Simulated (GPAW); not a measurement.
Crystal: ScS.

```
Sc S
1.0
     0.00000    2.58300    2.58300
     2.58300    0.00000    2.58300
     2.58300    2.58300    0.00000
Sc S
1 1
Direct
  0.50000 0.50000 0.50000
  0.00000 0.00000 0.00000
```

| Quantity | Value |
| --- | --- |
| Program | GPAW 26.7.0 |
| Task | relaxation of cell and atoms |
| Functional | revPBE |
| Dispersion | D3(BJ) |
| Potentials or basis | the program's PAW data sets (release 1.2.1) made for this functional |
| Cutoff | 600 eV |
| Basis | pw |
| k mesh | 9 × 9 × 9 |
| Occupations | fermi-dirac, width 0.05 eV |
| Spin | no spin polarisation |

At the start: pressure -3.4 GPa; volume 17.23 Å³/atom.

**Question.** Where does the relaxation end?

**Answer.** Over 4 steps the energy falls by 5.6 meV/atom and the volume is 16.76 Å³/atom (-2.8 %); space group Fm-3m (No. 225, to 0.05 Å).

The path:
```tsv
step	energy change (eV)	largest force (eV/Å)	pressure (GPa)	volume (Å³)
1	0.0000	0.0000	-3.36	34.47
2	-0.0036	0.0000	-2.82	34.28
3	-0.0084	0.0000	-1.79	33.94
4	-0.0113	0.0000	-0.40	33.51
```

Final structure:
```
Sc S
1.0
     0.00000    2.55888    2.55888
     2.55888    0.00000    2.55888
     2.55888    2.55888    0.00000
Sc S
1 1
Cartesian
  2.5589 2.5589 2.5589
  0.0000 0.0000 0.0000
```

Caveat: the real-space grid changes only in steps as the cell moves; pairwise dispersion overbinds metals, which lowers pressure and volume.

Cost: the revPBE+D3(BJ) cell relaxation behind this (2 atoms in its input) needed 62 s of wall time on one thread of Arm Neoverse V1. The host was shared with other jobs.
